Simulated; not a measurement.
# TiNi (P2_1/m): a series of runs

The runs below take TiNi through band structure, with PBEsol.

Everything below comes from runs of the program. Logs are shortened: lines on timing, memory, paths and dates and some standing lists are left out, and cuts for length are marked.

## (1) Starting point

It takes space group P2_1/m (No. 11, monoclinic). Conventional cell: a = 2.884 Å, b = 4.106 Å, c = 4.667 Å, α = 90.00°, β = 97.94°, γ = 90.00°. Around Ni (site symmetry m) lie 7 Ti at 2.51 to 2.62 Å and 4 Ni at 2.61 to 2.88 Å. Ti (site symmetry m) is surrounded by 7 Ni at 2.51 to 2.62 Å and 2 Ti at 2.88 Å.

## (2) Band structure, PBEsol, collinear spin, ferromagnetic start, 13.14 Å³/atom

Contents of input.yaml:

```yaml
crystal:
  lattice:
    - [2.8837, 0.0, 0.0]
    - [0.0, 4.1062, 0.0]
    - [-0.6445746915, 0.0, 4.4377702918]
  atoms:
    - { symbol: Ni, position: [0.0387, 0.75, 0.1748], spin: 1.0 }
    - { symbol: Ni, position: [0.9613, 0.25, 0.8252], spin: 1.0 }
    - { symbol: Ti, position: [0.5887, 0.25, 0.2816], spin: 1.0 }
    - { symbol: Ti, position: [0.4113, 0.75, 0.7184], spin: 1.0 }
hamiltonian:
  xc: pbesol
  pseudopotentials: { kind: paw }
magnetization:
  spin_polarized: true
kpoints:
  mp_grid: { grid: [8, 6, 5] }
  band_path:
    path:
      - [[0.0, 0.0, 0.0], [0.0, 0.0, 0.5], [-0.4633569162, 0.0, 0.6035711556], [-0.5, 0.0, 0.5], [-0.5, 0.5, 0.5], [-0.5366430838, 0.5, 0.3964288444], [-0.5, 0.5, 0.0], [-0.5, 0.0, 0.0], [-0.5366430838, 0.0, 0.3964288444]]
      - [[-0.4633569162, 0.5, 0.6035711556], [0.0, 0.5, 0.5], [0.0, 0.5, 0.0]]
      - [[0.0, 0.0, 0.5], [0.0, 0.5, 0.5]]
    npoints: 14
scf:
  occupations: { method: fermi_dirac, width: 0.05 }
  n_extra_bands: 10
output:
  forces: true
  stress: true
  eigenvalues: true
  fatbands: true
```

Potentials or basis: built-in PAW.

Command:

```
$ dft run input.yaml --threads 2 --pin off --max-ram 5632MiB --backend cpu --events-out ev --progress --plain --runs-dir out
```

Output:

```text
Warning: RAYON_NUM_THREADS=2 ignored (pool sized by the plan → 2); use --threads N
scf.n_extra_bands = 10 over 30 filled bands (N_el = 60.0): the run solves 40 bands
Engine: dft, x86_64-unknown-linux-gnu
Pseudopotentials: kind: paw
Pseudopotential: Ni, paw, valence charge 18, recommended cutoff 420 eV (normal), Ni.paw
Pseudopotential: Ti, paw, valence charge 12, recommended cutoff 420 eV (normal), Ti.paw
Functional definition: PBEsol
  exchange = pbesol_x
  correlation = pbesol_c
Crystal: 4 atoms, lattice volume = 52.548 Å³
Basis set: ecut = 420 eV, 1043 PW (Γ), exchange–correlation on 40×60×60 points (8 copies of the dense FFT grid, shifted against one another)
Bands: 40, of which v1, the nominal top of the filled ones, is band 30 counted from 1 (29 counted from 0)
Symmetry: 4 space group operations
Space group: P21/m (ITA 11), of the structure as read, at distance tolerance 3.7e-5 Å
Magnetic group: BNS 11.50 (UNI 57), of the structure as read, at distance tolerance 3.7e-5 Å
k-points: 84 of 240
Non-local potential: Ni, projectors of the file, l = 0: 3, l = 1: 2, l = 2: 3, l = 3: 1
Non-local potential: Ti, projectors of the file, l = 0: 3, l = 1: 2, l = 2: 3, l = 3: 1
PAW form: soft (Blöchl's): semilocal exchange-correlation on the pseudo side does not see the compensation charge
PAW frozen core: Ni, regenerated for the run's functional, and the local potential with it (the file was generated under x = pbe(κ = 0.804, μ = 0.2195149727645171), c = pbe(β = 0.06672455060314922))
PAW frozen core: Ti, regenerated for the run's functional, and the local potential with it (the file was generated under x = pbe(κ = 0.804, μ = 0.2195149727645171), c = pbe(β = 0.06672455060314922))
PAW one-centre angular grid: Ni, 590 points (default); XC on 64 Gauss nodes
PAW one-centre angular grid: Ti, 590 points (default); XC on 64 Gauss nodes
Initial density: superposition of atomic densities (chi_scale 0.1, normalization cell)
Starting moments: Σ|m| = 4 μB on 4 of 4 sites
Initial wavefunctions: pseudopotential atomic-orbital guess
Functional: x = pbesol(κ = 0.804, μ = 0.12345679012345678), c = pbesol(β = 0.046)
SCF iter   1: F=—  HF=-16559.655996 eV  |F-HF|=—  |Δ(HF+E_count)|=         —  Δρ=1.32e-1 (↑1.32e-1 ↓6.04e-2)  dr2=3.81e0  dr2_m=4.03e0  M=0.274 μB ∫|m|=0.315 μB  β_m=0.30  ethr=3.10e-3  ⟨swp⟩=4.1  Hψ=20487  notcnv=0
Mixer restart at iter 1: flushing history
preconditioner: auto → Kerker (q_TF=auto, 2.789 Å⁻¹)  [metal: Δε(μ)=0.006 eV  Ē_g=5.474 eV  σ=0.050 eV  W_gap=0.03  n_scr=18 (ndim 8)  ℏωp=27.1 eV  f_vac=0.000  D(μ)=2.38/eV (n_scr^D=20)]
spin=Collinear: Kerker preconditioning applied to the charge; magnetization (m = ρ↑ − ρ↓) channel mixes plain (no charge-response kernel on spin).
SCF iter   2: F=—  HF=-16558.121730 eV  |F-HF|=—  |Δ(HF+E_count)|=    1.53e0  Δρ=7.24e-2 (↑7.22e-2 ↓7.24e-2)  dr2=2.33e0  dr2_m=2.15e0  M=0.255 μB ∫|m|=0.267 μB  β_m=0.54  ethr=3.10e-3  ⟨swp⟩=2.2  Hψ=11189  notcnv=0  defer=292
SCF iter   3: F=—  HF=-16559.117767 eV  |F-HF|=—  |Δ(HF+E_count)|=   9.96e-1  Δρ=4.20e-2 (↑4.20e-2 ↓2.31e-2)  dr2=3.84e-1  dr2_m=4.46e-1  M=0.124 μB ∫|m|=0.137 μB  β_m=0.66  ethr=3.10e-3  ⟨swp⟩=3.0  Hψ=11550  notcnv=0  defer=292
SCF iter   4: F=—  HF=-16559.390628 eV  |F-HF|=—  |Δ(HF+E_count)|=   2.73e-1  Δρ=1.59e-2 (↑1.04e-2 ↓1.59e-2)  dr2=3.51e-1  dr2_m=4.49e-3  M=0.020 μB ∫|m|=0.027 μB  β_m=0.74  ethr=6.41e-4  ⟨swp⟩=2.3  Hψ=11666  notcnv=0  defer=282
SCF iter   5: F=—  HF=-16559.367754 eV  |F-HF|=—  |Δ(HF+E_count)|=   2.29e-2  Δρ=3.78e-3 (↑3.78e-3 ↓3.09e-3)  dr2=1.56e-2  dr2_m=8.50e-5  M=-0.001 μB ∫|m|=0.007 μB  β_m=0.87  ethr=5.85e-4  ⟨swp⟩=2.0  Hψ=10115  notcnv=0  defer=282
SCF iter   6: F=—  HF=-16559.380127 eV  |F-HF|=—  |Δ(HF+E_count)|=   1.24e-2  Δρ=4.50e-3 (↑4.50e-3 ↓4.08e-3)  dr2=2.56e-2  dr2_m=2.51e-5  M=0.002 μB ∫|m|=0.002 μB  β_m=0.87  ethr=2.60e-5  ⟨swp⟩=2.6  Hψ=11662  notcnv=0  defer=282
SCF iter   7: F=—  HF=-16559.377947 eV  |F-HF|=—  |Δ(HF+E_count)|=   2.18e-3  Δρ=2.74e-4 (↑2.74e-4 ↓2.61e-4)  dr2=1.65e-4  dr2_m=5.53e-6  M=0.002 μB ∫|m|=0.002 μB  β_m=0.93  ethr=2.60e-5  ⟨swp⟩=2.0  Hψ=10289  notcnv=0  defer=282
SCF iter   8: F=—  HF=-16559.377907 eV  |F-HF|=—  |Δ(HF+E_count)|=   4.05e-5  Δρ=1.14e-4 (↑1.11e-4 ↓1.14e-4)  dr2=2.15e-5  dr2_m=8.22e-8  M=0.000 μB ∫|m|=0.000 μB  β_m=0.91  ethr=2.75e-7  ⟨swp⟩=2.1  Hψ=9843  notcnv=0  defer=282
SCF iter   9: F=—  HF=-16559.377913 eV  |F-HF|=—  |Δ(HF+E_count)|=   6.26e-6  Δρ=6.79e-5 (↑6.79e-5 ↓5.34e-5)  dr2=9.71e-6  dr2_m=3.13e-8  M=0.000 μB ∫|m|=0.000 μB  β_m=0.96  ethr=3.58e-8  ⟨swp⟩=2.0  Hψ=10124  notcnv=0  defer=282
SCF iter  10: F=—  HF=-16559.377913 eV  |F-HF|=—  |Δ(HF+E_count)|=   1.59e-7  Δρ=7.87e-6 (↑7.87e-6 ↓4.73e-6)  dr2=7.34e-8  dr2_m=5.41e-9  M=0.000 μB ∫|m|=0.000 μB  β_m=0.98  ethr=1.62e-8  ⟨swp⟩=2.0  Hψ=9071  notcnv=0  defer=282
SCF iter  11: F=—  HF=-16559.377913 eV  |F-HF|=—  |Δ(HF+E_count)|=  3.20e-10  Δρ=4.72e-6 (↑3.36e-6 ↓4.72e-6)  dr2=3.39e-8  dr2_m=2.80e-10  M=0.000 μB ∫|m|=0.000 μB  β_m=0.97  ethr=1.22e-10  ⟨swp⟩=2.0  Hψ=10455  notcnv=0  defer=282
SCF iter  12: F=—  HF=-16559.377913 eV  |F-HF|=—  |Δ(HF+E_count)|=  2.76e-10  Δρ=1.09e-6 (↑8.68e-7 ↓1.09e-6)  dr2=2.27e-9  dr2_m=7.73e-12  M=0.000 μB ∫|m|=0.000 μB  β_m=0.94  ethr=5.65e-11  ⟨swp⟩=2.3  Hψ=8826  notcnv=0  defer=282
SCF iter  13: F=-16559.377913 eV  HF=-16559.377913 eV  |F-HF|=4.54e-9  |Δ(HF+E_count)|=  2.00e-10  Δρ=1.52e-6 (↑1.52e-6 ↓1.50e-6)  dr2=4.99e-9  dr2_m=8.62e-14  M=0.000 μB ∫|m|=0.000 μB  ethr=3.78e-12  ⟨swp⟩=7.1  Hψ=22022  notcnv=0
SCF 1 converged in 13 iterations: F = -16559.377913 eV  dr2 = 4.99e-9
WARN: the starting moments were not kept: the SCF closed with an absolute magnetisation of 7.9e-7 μB, where they sum to 4 μB in size (4 sites). That is at most 0.1 of that sum. Measured as dr2_m measures the in/out step, that magnetisation stands 1.2e-13 eV from none, at or under the dr2_threshold of 1.0e-7 eV: it is no larger than a step whose dr2_m would equal this threshold. The system may hold no moment; this SCF shows only that its start led to no more than that. To try another start: raise the starting moments (crystal.atoms[].spin, magnetization.per_species, magnetization.initial_magnetization, or on a non-collinear deck that types none of these the spinor_matrix: blocks that start its atoms; where the total moment is fixed, keep their sum and leave initial_magnetization as it is; typed ones take the place of any that the run laid by itself, positive ones on a crystal's lanthanoids without a Hubbard term where scf.initial_density.shell_occupations: [] is typed) or, if the notice of its spin-set hold's release reads "site moments contracting" or "site moments show no strong build", lengthen the hold (scf.mixing.spin_hold: { on: { confirm: 4 } }). Each may lead to a state that holds a moment. A second SCF, from the converged charge density, with the starting moments and any scf.initial_density.shell_occupations laid on it anew, would have followed, and was not run: the deck does not ask for one (magnetization.retry_lost_moments is false, the default). To let it run, set magnetization.retry_lost_moments: true and run the deck again, where that key's refused combinations let it; where memory then withholds it, that run's warning says so.
NSCF: frozen V_eff on 157 k-points
SCF converged after 13 iterations
Magnetization: 0.0000 μB (30.0000 up, 30.0000 down)
Absolute magnetization: 0.0000 μB (∫|ρ↑−ρ↓|, with the PAW one-centre terms)
Spin contamination: 0.0000 ħ² per cell (⟨S²⟩ above its minimum at these occupations)
Per-site moments (μB) at R_I (Å): [(-9.840624925883248e-8, 1.008344647604697), (-9.84062492370757e-8, 1.008344647604697), (1.7765895420881674e-7, 1.008344647604697), (1.7765895411197874e-7, 1.008344647604697)]
Free energy (F): -16559.377913 eV
Harris-Foulkes:  -16559.377913 eV  (|F-HF|=4.54e-9)
Internal energy: -16559.350868 eV  (E = F + TS)
E sigma→0 (E₀):  -16559.364390 eV
Entropy (-TS):   -0.027045 eV (-6.761 meV/atom)
Fermi energy:    16.549415 eV
--- Per-component energies (eV) ---
  E_band       = -884.317949
  E_kinetic    = 1115.499230
  E_local      = -9294.934452  (includes V_loc(G=0)·N_el)
  E_nonlocal   = 1282.855730
  E_hartree    = 3928.731286
  E_xc         = -365.849901
  E_vxc        = -466.305581  (∫ρ·V_xc dr)
  E_paw        = -5229.571173  (= ΣΔE_a)
  E_vpaw       = -1378.891385  (= ΣTr[D̂ρ^β])
  E_aug_tail   = 0.001202  (compensation charges beyond the density's cutoff)
  E_ewald      = -7996.756136
  E_core_change = 0.673346  (= ΣΔE_core)
  E_smearing   = -0.027045  (= −TS)
  E_closure    = 0.000000  (closes the sum)
  Σ components = -16559.377913   (vs F -16559.377913, Δ=0.00e0)
--- Forces (eV/Å), atoms counted from 1 ---
  atom   1  Ni     0.03066546     0.00000000     0.00060124
  atom   2  Ni    -0.03066546     0.00000000    -0.00060124
  atom   3  Ti    -0.06928692     0.00000000     0.11104439
  atom   4  Ti     0.06928692     0.00000000    -0.11104439
  max |Σ_I F_I| component: 1.39e-17 eV/Å
--- Stress (GPa, compression-positive) ---
       -0.058540       0.000000      -0.587340
        0.000000      -1.377347       0.000000
       -0.587341       0.000000       5.104016
  P = ⅓ Tr σ = 1.2227 GPa (12.227 kbar)
--- Band table (eV; the first three rows and the last of 168) ---
  k-point 0 ↑: bands = ["-86.7856", "-86.7782", "-47.3726", "-47.3494", "-47.3250", "-47.3226", "-47.2612", "-47.2548", "-40.2153", "-40.1614", "-16.6747", "-16.6456", "-16.4681", "-16.4359", "-16.3755", "-16.3692", "8.6879", "12.2037", "12.6187", "12.6298", "12.7940", "13.9065", "14.1828", "14.2702", "14.5934", "14.7203", "14.9016", "15.1798", "16.4403", "16.7540", "16.8823", "16.9379", "17.5549", "18.7146", "18.7362", "19.0187", "19.0389", "19.4759", "19.5275", "23.1345"]
  k-point 1 ↑: bands = ["-86.7856", "-86.7782", "-47.3725", "-47.3493", "-47.3255", "-47.3227", "-47.2612", "-47.2548", "-40.2110", "-40.1645", "-16.6616", "-16.6307", "-16.4818", "-16.4571", "-16.3799", "-16.3660", "9.0334", "12.2077", "12.5719", "12.7657", "12.7916", "13.9006", "14.1191", "14.2388", "14.5897", "14.6549", "14.6998", "14.9861", "16.1637", "16.7384", "16.8310", "16.9023", "17.2422", "18.6913", "18.7941", "19.0055", "19.0379", "19.2040", "20.1692", "24.3456"]
  k-point 2 ↑: bands = ["-86.7855", "-86.7782", "-47.3723", "-47.3491", "-47.3265", "-47.3229", "-47.2613", "-47.2548", "-40.2024", "-40.1711", "-16.6346", "-16.5917", "-16.5096", "-16.5077", "-16.3822", "-16.3644", "9.9492", "11.4241", "12.7112", "12.9710", "13.1197", "13.7633", "13.8862", "14.2178", "14.2204", "14.5983", "14.6193", "14.7841", "15.9236", "16.6055", "16.7777", "16.9468", "17.1264", "18.1867", "18.7036", "18.9194", "19.1087", "19.1859", "21.7258", "23.4786"]
  k-point 83 ↓: bands = ["-86.7805", "-86.7805", "-47.3630", "-47.3630", "-47.3196", "-47.3196", "-47.2784", "-47.2784", "-40.1412", "-40.1412", "-16.7766", "-16.7766", "-16.6151", "-16.6151", "-16.4058", "-16.4058", "12.1478", "12.1478", "12.6737", "12.6737", "13.6424", "13.6424", "13.8371", "13.8371", "14.9463", "14.9463", "15.8082", "15.8082", "16.3421", "16.3421", "17.0587", "17.0587", "17.5090", "17.5090", "18.9149", "18.9149", "19.6225", "19.6225", "20.6166", "20.6166"]
```

It took 57 s on 2 threads of Intel Xeon at 2.50GHz (Skylake/Cascade Lake), shared host; peak memory 0.64 GiB.

What came out:

```yaml
Free_energy: -16559.3779 eV
Pressure: 1.2 GPa
Largest_force: 0.131 eV/Å
Band_gap_on_the_k_mesh: none (metal or under the smearing width)
Net_moment: 0.00 μB per cell
Absolute_moment: 0.00 μB per cell
```

Caveat: the PAW data sets come from PBE, with cores solved anew for the run's functional, which leaves a small shift of forces and pressure; the starting moments weren't kept.

## (3) Band structure, PBEsol, collinear spin, ferromagnetic start, 13.41 Å³/atom

Contents of input.yaml:

```yaml
crystal:
  lattice:
    - [2.8837, 0.0, 0.0]
    - [0.0, 4.1062, 0.0]
    - [-0.6445746915, 0.0, 4.5302238396]
  atoms:
    - { symbol: Ni, position: [0.0387, 0.75, 0.1748], spin: 1.0 }
    - { symbol: Ni, position: [0.9613, 0.25, 0.8252], spin: 1.0 }
    - { symbol: Ti, position: [0.5887, 0.25, 0.2816], spin: 1.0 }
    - { symbol: Ti, position: [0.4113, 0.75, 0.7184], spin: 1.0 }
hamiltonian:
  xc: pbesol
  pseudopotentials: { kind: paw }
magnetization:
  spin_polarized: true
kpoints:
  mp_grid: { grid: [8, 6, 5] }
  band_path:
    path:
      - [[0.0, 0.0, 0.0], [0.0, 0.0, 0.5], [-0.4648372907, 0.0, 0.603902054], [-0.5, 0.0, 0.5], [-0.5, 0.5, 0.5], [-0.5351627093, 0.5, 0.396097946], [-0.5, 0.5, 0.0], [-0.5, 0.0, 0.0], [-0.5351627093, 0.0, 0.396097946]]
      - [[-0.4648372907, 0.5, 0.603902054], [0.0, 0.5, 0.5], [0.0, 0.5, 0.0]]
      - [[0.0, 0.0, 0.5], [0.0, 0.5, 0.5]]
    npoints: 14
scf:
  occupations: { method: fermi_dirac, width: 0.05 }
  n_extra_bands: 10
output:
  forces: true
  stress: true
  eigenvalues: true
  fatbands: false
  write_density: true
  write_potential: true
  elf: true
  volumetric_format: npy
```

Potentials or basis: built-in PAW.

Command:

```
$ dft run input.yaml --threads 2 --pin off --max-ram 5632MiB --backend cpu --events-out ev --progress --plain --runs-dir out
```

It took 45 s on 2 threads of Intel Xeon at 2.50GHz (Skylake/Cascade Lake), shared host; peak memory 0.65 GiB.

It converged, with:

```
Free energy            : -16559.3934 eV
Pressure               : -2.6 GPa
Largest force          : 0.079 eV/Å
Band gap on the k mesh : none (metal or under the smearing width)
Net moment             : 0.00 μB per cell
Absolute moment        : 0.00 μB per cell
```

Caveat: the PAW data sets come from PBE, with cores solved anew for the run's functional, which leaves a small shift of forces and pressure; the starting moments weren't kept.
